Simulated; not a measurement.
Moving the functional in CuNiAu

```
Au Cu Ni
1.0
     2.74582    0.00000    0.00000
    -1.37291    2.37795    0.00000
     0.00000    0.00000    6.34098
Au Cu Ni
1 1 1
Direct
  0.33333 0.66667 0.99786
  0.00000 0.00000 0.35092
  0.66667 0.33333 0.65122
```

The cell comes from a database or a generator and needn't be the stable form of this composition.

Kept alike: task band structure; k mesh 11 × 11 × 4; occupations fermi-dirac, width 0.05 eV; collinear spin, ferromagnetic start. Program: an electronic-structure code, all-electron LAPW, scalar-relativistic. The mesh is that of the run's cell of 3 atoms. No spin-orbit coupling.

```csv
functional,pressure (GPa)
LDA,-12.58
PBE,1.11
PBEsol,-7.22
```

Pressure is positive in compression. For a metal such a mesh leaves the last digits unconverged. The moments vanished: the runs ended non-magnetic.

The pressure runs from -12.58 (LDA) to 1.11 GPa (PBE). From PBE: LDA -13.69; PBEsol -8.33. A positive pressure means that the functional's own cell is larger than the one given, a negative one that it is smaller.

Wall-clock times with 3 atoms in the input: LDA band structure, 20 s; PBEsol band structure, 21 s; PBE band structure, 21 s. They ran on 4 threads of AMD EPYC 9R45 (Zen 5). Each time covers all that its run computed. The hosts were shared with other jobs. The program was a development build.
